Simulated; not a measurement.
# Turning moments in EuNbO₃

We look at EuNbO₃: a measured crystal structure (space group Imma), with 10 atoms per cell. Source: COD entry 1561461; the sample's temperature and pressure aren't taken into account, and it need not be the stable phase.

```
CELL_PARAMETERS angstrom
-2.84091 4.01566 2.84605
2.84091 -4.01566 2.84605
2.84091 4.01566 -2.84605
ATOMIC_POSITIONS crystal
Eu 0.24860 0.99860 0.25000
Eu 0.75140 0.00140 0.75000
Nb 0.50000 0.50000 0.00000
Nb 0.00000 0.50000 0.50000
O 0.72600 0.47600 0.25000
O 0.27400 0.52400 0.75000
O 0.23200 0.50000 0.23200
O 0.76800 0.00000 0.26800
O 0.76800 0.50000 0.76800
O 0.23200 0.00000 0.73200
```

Atoms are numbered from 1 in the order listed.

All numbers below come from DFT, PBEsol, PAW, plane waves, scalar-relativistic.

* Plane-wave cutoff: 420 eV
* k-point mesh: 2×3×2 (Γ-centred)
* Occupations: Fermi–Dirac smearing, 0.03 eV
* Valence electrons: 96

The total moment includes the space between the atomic spheres.

Spin–orbit coupling is left out, so orbital moments of the f shell are missing. A semilocal functional without U tends to delocalise d and f electrons, and can give a metal where the real compound is an insulator.

The mesh is coarse, so energy differences (and at times their sign) aren't converged. The mesh has less symmetry than the lattice, which lowers the symmetry of the run.

Spins are non-collinear (locally collinear form of the functional); moments are vectors (x, y, z) in μB. Without spin–orbit coupling a common rotation of all moments costs nothing, so only their relative directions matter.

With 5 runs in all, an end need not be the lowest state of the cell.

The run was started with:
```sh
dft run input.yaml --threads 4 --pin off --max-ram 9216MiB --backend cpu --events-out ev --progress --plain --runs-dir out
```

Machine: 4 threads of Arm Neoverse V1, on a shared host.

A converged run took 29 to 760 s.

(1) Start Eu1 (4.02, 0.00, 5.73), Eu2 (4.02, 0.00, 5.73), Nb3 (0.57, 0.00, -0.82), Nb4 (0.57, 0.00, -0.82); moments ++-- canted by 35 degrees. What happens?

## Answers

(1) It converges in 23 iterations: sizes Eu1 6.73, Eu2 6.73, Nb3 0.10, Nb4 0.10 μB (large moments parallel, small ones opposed), net moment 13.36 μB, no gap; none of the 5 converged runs lies measurably lower.
